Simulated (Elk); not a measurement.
**Deep levels in YAs**

```
Y As
1.0
     0.00000    2.91294    2.91294
     2.91294    0.00000    2.91294
     2.91294    2.91294    0.00000
Y As
1 1
Direct
  0.00000 0.00000 0.00000
  0.50000 0.50000 0.50000
```

Atom numbers follow the list: Y1, As2.

Structure from Materials Project entry mp-933 (possibly hypothetical), not relaxed further.

The calculation used DFT, PBE, all-electron APW+lo, Dirac cores, scalar-relativistic bands in Elk 11.2.3 with local patches.

The runs use a Γ-centred 9×9×9 k mesh, Fermi–Dirac smearing of 0.0544 eV, R·Kmax = 8 on the mean sphere radius, lmax = 10, no spin polarisation; no run of a second program bears this one out, and levels, gaps and moments can depend on Elk's basis and start.

Levels are Kohn–Sham eigenvalues in eV below the Fermi level. Cores are solved by the Dirac equation on point nuclei, without Breit or QED terms; the bands are scalar-relativistic. These are initial-state values: measured binding energies are usually larger (except deep s levels of the heaviest atoms), while splittings and shifts carry over better.

Y1 (sphere radius 2.60 bohr, 36.77 e inside): 1s 16854.8, 2s 2304.5, 2p1/2 2103.1, 2p3/2 2026.4, 3s 363.15, 3p1/2 289.07, 3p3/2 277.07, 3d3/2 146.76, 3d5/2 144.62
As2 (sphere radius 2.40 bohr, 31.64 e inside): 1s 11709.5, 2s 1479.80, 2p1/2 1321.38, 2p3/2 1284.82, 3s 183.93, 3p1/2 130.71, 3p3/2 125.69

What are the spin–orbit splittings of the core shells of As2?

2p 36.6 eV, 3p 5.0 eV.

Shifts from these values (positive: deeper below the Fermi level) under changes of the run:

| change | Y1 1s (eV) | Y1 3d5/2 (eV) | As2 1s (eV) | As2 3p3/2 (eV) |
| --- | --- | --- | --- | --- |
| volume scaled by 1.04 | +0.22 | +0.21 | +0.02 | +0.01 |
| volume scaled by 0.96 | -0.23 | -0.22 | -0.02 | 0.00 |
| functional revPBE | +0.94 | +0.01 | +0.81 | +0.05 |

Cost: 4 timed runs behind this (inputs of 2 atoms) needed 25 to 60 s of wall time each, on one thread (processor not recorded). Launch command of the longest: `OMP_NUM_THREADS=1 elk`.
